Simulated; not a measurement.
Gd on a Zn site in ZnO

Computed with a plane-wave PAW code (scalar-relativistic, PAW set soft_2): PBE, collinear spin, 420 eV cutoff, k-mesh 2×2×2 shifted by half a step.

The relaxed host crystal (Kohn–Sham gap 0.74 eV over the whole zone):

```
Zn O
1.0
     3.27939    0.00000    0.00000
    -1.63969    2.84003    0.00000
     0.00000    0.00000    5.29318
Zn O
2 2
Direct
  0.66667 0.33333 0.50060
  0.33333 0.66667 0.00060
  0.66667 0.33333 0.87971
  0.33333 0.66667 0.37971
```

Supercell of 36 atoms, rows of the matrix [[-1,-2,-1],[-1,1,-1],[2,1,-1]] times the cell vectors; Gd on a Zn site at (0.667, 0.333, 0.501) in fractions of the cell above. Atoms are relaxed at the host's cell; charged cells sit in a uniform background.

Distances from the Gd atom (Å), by shell of the perfect crystal:

```csv
shell,perfect crystal,charge +1,charge 0
4 O,2.00,2.17 (2.17 to 2.19),2.17 (2.17 to 2.19)
12 Zn,3.27 (3.25 to 3.28),3.34 (3.30 to 3.38),3.34 (3.30 to 3.38)
1 O,3.29,3.11,3.11
```

| charge | moment of the cell (μB) | moment on Gd (μB) | 4f electrons on Gd | gap of the cell on the mesh (eV) | carriers |
| --- | --- | --- | --- | --- | --- |
| +1 | 7.00 | 6.73 | 7.1 | 2.05 | none in the bands |
| 0 | 6.50 | 6.69 | 7.2 | 0.00 | in a band of the host or near its edge |

On this mesh the host's own supercell has a gap of 1.98 eV.

Problem. What do these numbers say about the valence and the carriers?

Solution. The moment on Gd matches Gd3+ (4f7) at charge +1. At charge 0 the moment on Gd stays as at +1, so the added electron isn't in its 4f shell. At charge 0 a carrier lies in a band of the host or at its edge (levels aligned by the semicore states), so it isn't shown to be bound to the defect (semilocal functionals spread carriers too far and can miss a bound one), and no level is taken from that state.

No formation energy is given, since the neutral cell holds a carrier in a band.

Caveats: Gd without a U keeps its half-filled shell, but its 4f levels lie too near the Fermi level; open f or d shells may hold a state above the lowest; semilocal functionals make gaps too small, which shifts levels too; small supercell, so energies and levels can be off by tenths of an eV; the atoms kept the symmetry of the start, so a distorted state could lie lower.

Cost: 6 of the runs behind this took 1.9 to 93 s of wall time each (median 13 s), on 8 threads of Arm Neoverse V1. For example: PBE single point (36 atoms), 5.5 s; PBE cell relaxation (4 atoms), 7.8 s; PBE phonon run, 18 s; PBE relaxation (2 runs, 36 atoms), 47 to 93 s each. Launch command: `dft run input.yaml --threads 8 --pin off --max-ram 16384MiB --backend cpu --events-out ev --progress --plain --runs-dir out`. The times give a sense of scale, and aren't a controlled comparison. The machines were shared, so the times are rough. The program was a development build.
